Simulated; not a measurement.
# Si under changes of volume

One of the cells (20.165 Å³/atom); the others are scaled copies at fixed shape and fractional positions:

```
CELL_PARAMETERS angstrom
0.00000 2.72185 2.72185
2.72185 0.00000 2.72185
2.72185 2.72185 0.00000
ATOMIC_POSITIONS crystal
Si 0.50000 0.50000 0.50000
Si 0.75000 0.75000 0.75000
```

```yaml
Program: an electronic-structure code
Functional: PBE
Potentials_or_basis: built-in PAW
Cutoff: "420 eV (not typed: the program's choice for these potentials)"
k_mesh: 8 × 8 × 8
Occupations: fermi-dirac, width 0.05 eV
Spin: no spin polarisation
```

```tsv
volume (Å³/atom)	energy over the lowest point (meV/atom)	pressure (GPa)	gap on the mesh (eV)
18.955	?	?	?
19.358	18.07	5.5	0.56
19.761	6.93	3.3	0.59
20.165	1.08	1.3	0.63
20.568	0.00	-0.5	0.66
20.971	3.22	-2.1	0.69
21.375	10.30	-3.5	0.72
```

What does the run at 18.955 Å³/atom give?

Energy over the lowest point 35.08 meV/atom; pressure 8.0 GPa; gap on the mesh 0.52 eV.

Worked out: A Birch-Murnaghan fit of order 3 (a polynomial in V^(-2/3)) to the other rows has its minimum at 20.46 Å³/atom with B0 = V·E''(V) = 89 GPa and B' = 4.4. It gives 35.10 meV/atom at 18.955 Å³/atom, against the run's 35.08, and -dE/dV = 8.0 GPa, against 8.0. A straight line through the other rows of the gap, of slope 1.63 eV per unit of ln V, extrapolates to 0.53 eV, against the run's 0.52.

Energies are extrapolated to zero smearing.

A mesh can miss the band edges.

Time and hardware: 7 timed runs behind this (PBE single point; inputs of 2 atoms) took 0.51 to 0.67 s of wall time each (median 0.52 s), on 2 threads of Arm Neoverse V1. Launch command: `dft run input.yaml --threads 2 --pin off --max-ram 5120MiB --backend cpu --events-out ev --progress --plain --runs-dir out`. The hosts were shared with other jobs. The program was a development build.
